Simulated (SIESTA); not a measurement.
**NbW under changes of volume**

One of the cells (16.911 Å³/atom); the others are scaled copies at fixed shape and fractional positions:

```
W Nb
1.0
     1.61743   -2.27363    0.00000
     1.61743    2.27363    0.00000
     0.00000    0.00000    4.59849
W Nb
1 1
Cartesian
  1.6174 0.0000 2.2992
  0.0000 0.0000 0.0000
```

The cell comes from a database or a generator and needn't be the stable form of this composition.

```yaml
Program: SIESTA 5.4.2
Functional: LDA
Potentials_or_basis: PseudoDojo 0.4 standard (LDA files)
Basis: DZP (energy shift 0.003 Ry; two zetas on semicore shells)
Grid_cutoff: 800 Ry
Energy_shift: 0.003 Ry
k_mesh: 10 × 10 × 6
Occupations: fermi-dirac, width 0.05 eV
Spin: no spin polarisation
```

```tsv
volume (Å³/atom)	energy over the lowest point (meV/atom)	pressure (GPa)
15.896	?	?
16.234	0.00	1.1
16.572	3.54	-4.3
16.911	17.94	-9.1
17.249	42.08	-13.5
17.587	74.92	-17.4
17.925	115.55	-20.9
```

Task: What does the run at 15.896 Å³/atom give?

Result: Energy over the lowest point 8.53 meV/atom; pressure 7.1 GPa.

Worked out: A Birch-Murnaghan fit of order 3 (a polynomial in V^(-2/3)) to the other rows has its minimum at 16.30 Å³/atom with B0 = V·E''(V) = 271 GPa and B' = 4.3 at fixed shape and positions, which overstates the stiffness. It gives 8.60 meV/atom at 15.896 Å³/atom, against the run's 8.53, and -dE/dV = 7.2 GPa, against 7.1.

Energies are extrapolated to zero smearing.

Caveats: short orbitals over semicore shells can move pressures by several GPa; the basis of atomic orbitals isn't converged, which shifts pressures, moduli and gaps.

Cost: 7 timed runs behind this (LDA single point; inputs of 2 atoms) took 81 to 97 s of wall time each (median 87 s), on one thread of Arm Neoverse V2. Launch command of the longest: `siesta < NbW.fdf > NbW.out 2>&1`. The hosts were shared, so the times are rough.
